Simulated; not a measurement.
# Ti3AlC2: further runs on the relaxed cell

An exercise on one series of results from a longer session: the logs are not shown, and one member is left open.

The COD entry's cell or inner coordinates are ideal or old and differ from later refinements, so a difference from it is no clean test against experiment.

Computed with an electronic-structure code (DFT PBEsol, scalar-relativistic, plane waves, PAW, unless a step's input says otherwise).

2 further runs of the same task are left out: 2 set aside as unsound or not needed.

## The structure to begin with

It takes space group P6_3/mmc (No. 194, hexagonal). Conventional cell: a = 3.050 Å, b = 3.050 Å, c = 18.503 Å, α = 90.00°, β = 90.00°, γ = 120.00°. Ti (site symmetry -3m) is surrounded by 6 C at 2.18 Å. Ti (site symmetry 3m) has 3 C at 2.06 Å in its first shell of neighbours. Al (site symmetry -6m2) has 6 Ti at 2.88 Å and 6 Al at 3.05 Å in its first shell of neighbours. Around C (site symmetry 3m) lie 6 Ti at 2.06 to 2.18 Å.

Coordinates:

```
Ti Al C
1.0
     3.05048    0.00000    0.00000
    -1.52524    2.64179    0.00000
     0.00000    0.00000   18.50277
Ti Al C
6 2 4
Direct
  0.00000 0.00000 0.00000
  0.00000 0.00000 0.50000
  0.33333 0.66667 0.12687
  0.66667 0.33333 0.62687
  0.33333 0.66667 0.37313
  0.66667 0.33333 0.87313
  0.00000 0.00000 0.25000
  0.00000 0.00000 0.75000
  0.33333 0.66667 0.56917
  0.66667 0.33333 0.06917
  0.33333 0.66667 0.93083
  0.66667 0.33333 0.43083
```

This cell was relaxed beforehand with the same method: volume 12.43 Å³/atom, gap on the mesh none (metal).

The first run:

Input file input.yaml:

```yaml
crystal:
  lattice:
    - [3.0504777975, 0.0, 0.0]
    - [-1.5252388987, 2.6417912663, 0.0]
    - [0.0, 0.0, 18.5027745213]
  atoms:
    - { symbol: Ti, position: [0.0, 0.0, 0.0] }
    - { symbol: Ti, position: [0.0, 0.0, 0.5] }
    - { symbol: Ti, position: [0.3333333333, 0.6666666667, 0.1268657501] }
    - { symbol: Ti, position: [0.6666666667, 0.3333333333, 0.6268657501] }
    - { symbol: Ti, position: [0.3333333333, 0.6666666667, 0.3731342499] }
    - { symbol: Ti, position: [0.6666666667, 0.3333333333, 0.8731342499] }
    - { symbol: Al, position: [0.0, 0.0, 0.25] }
    - { symbol: Al, position: [0.0, 0.0, 0.75] }
    - { symbol: C, position: [0.3333333333, 0.6666666667, 0.5691688786] }
    - { symbol: C, position: [0.6666666667, 0.3333333333, 0.0691688786] }
    - { symbol: C, position: [0.3333333333, 0.6666666667, 0.9308311214] }
    - { symbol: C, position: [0.6666666667, 0.3333333333, 0.4308311214] }
basis:
  ecutwfc: 420
kpoints:
  mp_grid: { grid: [12, 12, 2] }
  band_path:
    path:
      - [[0.0, 0.0, 0.0], [0.5, 0.0, 0.0], [0.33333333, 0.33333333, 0.0], [0.0, 0.0, 0.0], [0.0, 0.0, 0.5], [0.5, 0.0, 0.5], [0.33333333, 0.33333333, 0.5], [0.0, 0.0, 0.5]]
      - [[0.5, 0.0, 0.5], [0.5, 0.0, 0.0]]
      - [[0.33333333, 0.33333333, 0.5], [0.33333333, 0.33333333, 0.0]]
    npoints: 10
hamiltonian:
  xc: pbesol
scf:
  occupations: { method: gaussian, width: 0.1 }
  n_extra_bands: 30
output:
  forces: true
  stress: true
  eigenvalues: true
  populations: true
  dos: { projected: true, de: 0.02, nscf_kmesh: { grid: [18, 18, 3] } }
  bader: false
  write_density: true
  write_potential: true
  elf: true
  volumetric_format: npy
```

Command:

```sh
$ dft run input.yaml --threads 4 --pin off --max-ram 10240MiB --backend cpu --events-out ev --progress --plain --runs-dir out
```

Among the steps run: Electronic structure at the relaxed geometry; Volume × 0.97; Volume × 1.03; Volume × 0.94; The cell scaled to 1.06 of its volume.

One of the session's tables, all rows but one given; the rest of the session is left out.

It belongs to the step «Equation of state». 

```
volume (Å³/atom)  energy above the lowest point (meV/atom)  pressure (GPa)
          11.680                                      26.1           11.84
          12.053                                       6.1            5.45
          12.426                                       0.0            0.00
          12.799                                         ?               ?
          13.171                                      20.9           -8.49
```

**Question.** Estimate the row for volume (Å³/atom) = 12.799.

Worked estimate for «energy above the lowest point (meV/atom)». A straight line through the neighbours (12.426, 0.0) and (13.171, 20.9) gives 0.0 + (20.9 − 0.0) × (12.799 − 12.426) / (13.171 − 12.426) = 10.5; a parabola fitted to 3 rows on both sides gives 5.0.

The run gave: energy above the lowest point (meV/atom): 5.5; pressure (GPa): -4.61. In «energy above the lowest point (meV/atom)» the line misses by +5.0 and the parabola by -0.5.

Wall time of the runs with 12 atoms in the input, where recorded: PBEsol single point, 12 s; PBEsol fixed-volume relaxation (4 runs), 19 to 22 s each. They ran on 4 threads of Intel Xeon 6975P-C (Granite Rapids). The times give a sense of scale, and aren't a controlled comparison. The hosts were shared, so the times are rough. The program was a development build.
